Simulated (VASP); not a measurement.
# LiTaO3 (R3c) in VASP: further runs, part 2 of 2

VASP 6.6.1.

## (3) Band structure, r2SCAN

Input file INCAR:

```
SYSTEM = LiTaO3
  PREC = Accurate
  ENCUT = 520
  EDIFF = 1E-7
  ISMEAR = 0
  SIGMA = 0.02
  LREAL = .FALSE.
  LASPH = .TRUE.
  NELM = 60
  ALGO = Normal
  ISIF = 2
  LWAVE = .FALSE.
  LCHARG = .FALSE.
  LMAXMIX = 4
  METAGGA = R2SCAN
  LMIXTAU = .TRUE.
```

Input file KPOINTS:

```
Automatic mesh
0
G
  6 6 6
  0 0 0
```

Input file POSCAR:

```
LiTaO3
1.0
    2.5700900000      1.4838400000      4.5907200000
   -2.5700900000      1.4838400000      4.5907200000
    0.0000000000     -2.9676800000      4.5907200000
Li Ta O
2 2 6
Direct
    0.7173400000      0.7173400000      0.7173400000
    0.2173400000      0.2173400000      0.2173400000
    0.0006800000      0.0006800000      0.0006800000
    0.5006800000      0.5006800000      0.5006800000
    0.2743400000      0.6338600000      0.8826800000
    0.6338600000      0.8826800000      0.2743400000
    0.8826800000      0.2743400000      0.6338600000
    0.3826800000      0.1338600000      0.7743400000
    0.7743400000      0.3826800000      0.1338600000
    0.1338600000      0.7743400000      0.3826800000
```

Input file KPOINTS_OPT:

```
path GLB1,BZGX,QFP1Z,LP
15
line-mode
reciprocal
 0.0000000000  0.0000000000  0.0000000000  G
 0.5000000000  0.0000000000  0.0000000000  L

 0.5000000000  0.0000000000  0.0000000000  L
 0.5000000000  0.2363167321 -0.2363167321  B1

 0.7636832679  0.5000000000  0.2363167321  B
 0.5000000000  0.5000000000  0.5000000000  Z

 0.5000000000  0.5000000000  0.5000000000  Z
 0.0000000000  0.0000000000  0.0000000000  G

 0.0000000000  0.0000000000  0.0000000000  G
 0.3681583661  0.0000000000 -0.3681583661  X

 0.6318416339  0.3681583661  0.0000000000  Q
 0.5000000000  0.5000000000  0.0000000000  F

 0.5000000000  0.5000000000  0.0000000000  F
 0.6318416339  0.6318416339  0.2363167321  P1

 0.6318416339  0.6318416339  0.2363167321  P1
 0.5000000000  0.5000000000  0.5000000000  Z

 0.5000000000  0.0000000000  0.0000000000  L
 0.7636832679  0.3681583661  0.3681583661  P
```

Potentials or basis: VASP PAW PBE potentials, release 64 (Li_sv, Ta_pv, O).

Started as:

```
> cat potpaw_PBE.64/Li_sv/POTCAR potpaw_PBE.64/Ta_pv/POTCAR potpaw_PBE.64/O/POTCAR > POTCAR
> mpirun -np 1 vasp_std > vasp.out
```

OUTCAR:

```text
SYSTEM = LiTaO3
   PREC = Accurate
   ENCUT = 520
   EDIFF = 1E-7
   ISMEAR = 0
   LREAL = .FALSE.
   LASPH = .TRUE.
   NELM = 60
   ISIF = 2
   METAGGA = R2SCAN

 ion  position               nearest neighbor table
   1  0.717  0.717  0.717-  10 2.03   9 2.03   8 2.03   6 2.28   5 2.28   7 2.28   4 2.98   3 3.05
                             3 3.05   3 3.05
   2  0.217  0.217  0.217-   5 2.03   7 2.03   6 2.03   8 2.28  10 2.28   9 2.28   3 2.98   4 3.05
                             4 3.05   4 3.05
   3  0.001  0.001  0.001-   6 1.92   7 1.92   5 1.92   8 2.06  10 2.06   9 2.06   2 2.98   1 3.05
[... 1215 lines left out ...]
  external PRESSURE =       8.4544787 kB  Pullay stress =       0.0000000 kB

 VOLUME and BASIS-vectors are now :
 -----------------------------------------------------------------------------
  energy-cutoff  :      520.00
  volume of cell :      105.04
      direct lattice vectors                 reciprocal lattice vectors
     2.570090000  1.483840000  4.590720000     0.194545716  0.112321185  0.072610251
    -2.570090000  1.483840000  4.590720000    -0.194545716  0.112321185  0.072610251
     0.000000000 -2.967680000  4.590720000     0.000000000 -0.224642369  0.072610251

 POSITION                                       TOTAL-FORCE (eV/Angst)
 -----------------------------------------------------------------------------------
      0.00000      0.00000      9.87932         0.000000     -0.000000     -0.019732
      0.00000      0.00000      2.99324         0.000000     -0.000000     -0.019732
      0.00000      0.00000      0.00937         0.000000     -0.000000     -0.093246
      0.00000      0.00000      6.89545         0.000000     -0.000000     -0.093246
     -0.92400     -1.27189      8.22143         0.004183     -0.064005      0.037659
     -0.63949      1.43615      8.22143        -0.057522      0.028380      0.037659
      1.56349     -0.16426      8.22143         0.053339      0.035626      0.037659
      0.63949     -1.53153      5.92607         0.057522      0.028380      0.037659
      1.00660      1.31958      5.92607        -0.053339      0.035626      0.037659
     -1.64609      0.21195      5.92607        -0.004183     -0.064005      0.037659
 -----------------------------------------------------------------------------------
    total drift:                               -0.000000     -0.000067     -0.019745

  FREE ENERGIE OF THE ION-ELECTRON SYSTEM (eV)
  ---------------------------------------------------
  free  energy   TOTEN  =      -167.3656681666 eV

  energy  without entropy=     -167.3656681666  energy(sigma->0) =     -167.36566817
```

stdout:

```text
POSCAR found type information on POSCAR LiTaO
 POSCAR found :  3 types and      10 ions
 scaLAPACK will be used
 -----------------------------------------------------------------------------
|                                                                             |
|                                                                             |
|     You enforced a specific xc type in the INCAR file but a different       |
|     I HOPE YOU KNOW WHAT YOU ARE DOING!                                     |
|                                                                             |
 -----------------------------------------------------------------------------

 LDA part: xc-table for (None), standard interpolation
 POSCAR, INCAR and KPOINTS ok, starting setup
 FFT: planning ... GRIDC
 FFT: planning ... GRID_SOFT
 FFT: planning ... GRID
 WAVECAR not read
 entering main loop
 Start KPOINTS_OPT (optional k-point list driver)
k-point batch [1-32\135]
k-point batch [33-64\135]
k-point batch [65-96\135]
k-point batch [97-128\135]
k-point batch [129-135\135]
```

Wall time 29 min (1 thread of Intel Xeon Platinum 8488C (Sapphire Rapids), shared host); peak memory 0.42 GiB.

What came out:

| Quantity | Value |
| --- | --- |
| Free energy | -167.3657 eV |
| Largest force | 0.093 eV/Å |
| Band gap on the k mesh | 4.23 eV, indirect (least direct gap 4.26 eV) |
| Band gap along the path | 4.24 eV, indirect (least direct gap 4.26 eV) |

Forces in eV/Å, atoms in the order of the input:
```
Li   0.000  0.000 -0.020
Li   0.000  0.000 -0.020
Ta   0.000  0.000 -0.093
Ta   0.000  0.000 -0.093
O    0.004 -0.064  0.038
O   -0.058  0.028  0.038
O    0.053  0.036  0.038
O    0.058  0.028  0.038
O   -0.053  0.036  0.038
O   -0.004 -0.064  0.038
```

Levels at the corners of the path, in eV from the valence-band top:
| point | band 30 | band 31 | band 32 | band 33 | band 34 | band 35 |
| --- | --- | --- | --- | --- | --- | --- |
| Γ | -0.31 | -0.03 | -0.03 | 4.24 | 4.24 | 4.55 |
| L | -0.35 | -0.25 | -0.25 | 5.10 | 5.10 | 5.76 |
| L | -0.35 | -0.25 | -0.25 | 5.10 | 5.10 | 5.76 |
| B1 | -0.71 | -0.31 | -0.31 | 4.82 | 4.82 | 5.67 |
| B | -0.71 | -0.31 | -0.31 | 4.82 | 4.82 | 5.67 |
| Z | -0.29 | -0.29 | -0.29 | 5.68 | 5.68 | 5.95 |
| Z | -0.29 | -0.29 | -0.29 | 5.68 | 5.68 | 5.95 |
| Γ | -0.31 | -0.03 | -0.03 | 4.24 | 4.24 | 4.55 |
| Γ | -0.31 | -0.03 | -0.03 | 4.24 | 4.24 | 4.55 |
| X | -0.51 | -0.43 | -0.15 | 4.46 | 5.00 | 5.65 |
| Q | -0.51 | -0.43 | -0.15 | 4.46 | 5.00 | 5.65 |
| F | -0.53 | -0.43 | -0.25 | 4.28 | 4.96 | 5.53 |
| F | -0.53 | -0.43 | -0.25 | 4.28 | 4.96 | 5.53 |
| P1 | -0.79 | -0.51 | -0.17 | 4.72 | 5.01 | 5.63 |
| P1 | -0.79 | -0.51 | -0.17 | 4.72 | 5.01 | 5.63 |
| Z | -0.29 | -0.29 | -0.29 | 5.68 | 5.68 | 5.95 |
| L | -0.35 | -0.25 | -0.25 | 5.10 | 5.10 | 5.76 |
| P | -0.79 | -0.51 | -0.17 | 4.72 | 5.01 | 5.63 |

Caveat: the cutoff is under 1.25 times the usual one of these potentials, so pressure, stress and relaxed cells hold a basis-set (Pulay) error; the PAW data sets were made with another functional, which shifts forces and pressure a little; spin-orbit coupling is left out, which moves the levels of the heavy elements.
